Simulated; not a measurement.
# Sensitivity of the gradients in Hg3Te2Br2 to the input

This input was run with an electronic-structure code:

```yaml
crystal:
  lattice:
    - [-4.77, 4.77, 4.77]
    - [4.77, -4.77, 4.77]
    - [4.77, 4.77, -4.77]
  atoms:
    - { symbol: Hg, position: [0.25, 0.5630843881, 0.3130843881] }
    - { symbol: Hg, position: [0.75, 0.9369156119, 0.1869156119] }
    - { symbol: Hg, position: [0.3130843881, 0.25, 0.5630843881] }
    - { symbol: Hg, position: [0.1869156119, 0.75, 0.9369156119] }
    - { symbol: Hg, position: [0.5630843881, 0.3130843881, 0.25] }
    - { symbol: Hg, position: [0.9369156119, 0.1869156119, 0.75] }
    - { symbol: Te, position: [0.5630923682, 0.5630923682, 0.5630923682] }
    - { symbol: Te, position: [0.5, 0.0, 0.9369076318] }
    - { symbol: Te, position: [0.9369076318, 0.5, 0.0] }
    - { symbol: Te, position: [0.0, 0.9369076318, 0.5] }
    - { symbol: Br, position: [0.0359074126, 0.0359074126, 0.0359074126] }
    - { symbol: Br, position: [0.5, 0.0, 0.4640925874] }
    - { symbol: Br, position: [0.4640925874, 0.5, 0.0] }
    - { symbol: Br, position: [0.0, 0.4640925874, 0.5] }
kpoints:
  mp_grid: { grid: [3, 3, 3] }
scf:
  occupations: { method: fermi_dirac, width: 0.02 }
hamiltonian:
  xc: pbe
  pseudopotentials: { kind: paw }
output:
  forces: true
  stress: true
  populations: true
  efg:
    quadrupole_moments_barn: { Hg: 0.387, Br: 0.2579 }
    contact_densities: true
basis:
  ecutwfc: "600 eV"
```

It converged. Of its output the block on the nuclei alone is shown, without the SCF iterations, energies, forces and stress (one atom of each set):

```
--- PAW observables at the nuclei: V_zz in 10²¹ V/m², potentials from the cell's mean, atoms counted from 1 ---
  atom   1  Hg V_zz =   -40.254823   η = 0.3145   by run symmetry: allowed   C_q = -376.6893 MHz
            electrostatic potential = -16788.193385 V   contact ρ = 14129351.287046 e/Å³
  atom   7  Te V_zz =   -10.682671   η = 0.0000   by run symmetry: allowed
            electrostatic potential = -8646.865618 V   contact ρ = 1468750.180610 e/Å³
  atom  11  Br V_zz =    -9.357920   η = 0.0000   by run symmetry: allowed   C_q = -58.3559 MHz
            electrostatic potential = -4910.650126 V   contact ρ = 293246.321757 e/Å³
```

Problem. Can these gradients be trusted, and how do they compare with a run on standard settings?

Solution. They agree with the standard run. Against the standard input the change is `basis.ecutwfc`: not typed → 600 eV; `kpoints.mp_grid.grid`: [4, 4, 4] → [3, 3, 3]. A site carries the number of its first atom; V_zz in 10²¹ V/m².

| site | V_zz standard | η standard | V_zz here | η here |
| --- | --- | --- | --- | --- |
| Hg | -40.3 | 0.31 | -40.3 | 0.31 |
| Te | -10.74 | 0.00 | -10.68 | 0.00 |
| Br | -9.45 | 0.00 | -9.36 | 0.00 |

The largest change of V_zz is on Br, from -9.45 to -9.36. In per cent, |V_zz| changes by 0 on Hg, -1 on Te, -1 on Br (all sites that start above 0.5). In the changed run the k-mesh is coarser than the standard one, yet the gradients stay close to the reference.

On the reference run: Spin–orbit coupling is left out, which by the program's warning shifts gradients at and beside Hg by some per cent, and by up to a factor of two.

Time and hardware: of two timed runs behind this (inputs of 14 atoms), the shorter needed 58 s of wall time and the longer 3.1 min, on one thread of Arm Neoverse V1. Launch command: `dft run input.yaml --threads 1 --pin off --max-ram 3072MiB --backend cpu --events-out ev --progress --plain --runs-dir out`. The hosts were shared, so the times are rough. The program was a development build.
